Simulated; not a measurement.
AgAu: the effect of functional

Crystal: AgAu.

```
Au Ag
1.0
     2.99273    0.00000    0.00000
    -1.49637    2.59178    0.00000
     0.00000    0.00000    4.78902
Au Ag
1 1
Direct
  0.66667 0.33333 0.00000
  0.00000 0.00000 0.50000
```

The cell comes from a database or a generator and needn't be the stable form of this composition.

The cell isn't the ideal one: volume scaled by 1.06.

Alike in all runs:

* Program: an electronic-structure code
* Task: single point
* Potentials or basis: built-in PAW
* k mesh: 10 × 10 × 6
* Occupations: fermi-dirac, width 0.05 eV
* Spin: no spin polarisation

```tsv
functional	cutoff	pressure (GPa)
LDA	420 eV (not typed: the program's choice for these potentials)	-14.5
PBEsol	420 eV (not typed: the program's choice for these potentials)	?
r2SCAN	500 eV (not typed: the program's choice for these potentials)	-6.4
```

Question: What does the run with functional PBEsol give?

Answer: Pressure -10.4 GPa.

Caveats: the PAW data sets come from PBE, with cores solved anew for the run's functional, which leaves a small shift of forces and pressure.

Wall times with 2 atoms in the input: LDA single point, 3.3 s; PBEsol single point, 3.8 s; r2SCAN single point, 7.6 s. They ran on one thread of Intel Xeon at 2.3 GHz. Each time covers all that its run computed. The hosts were shared, so the times are rough. The program was a development build.
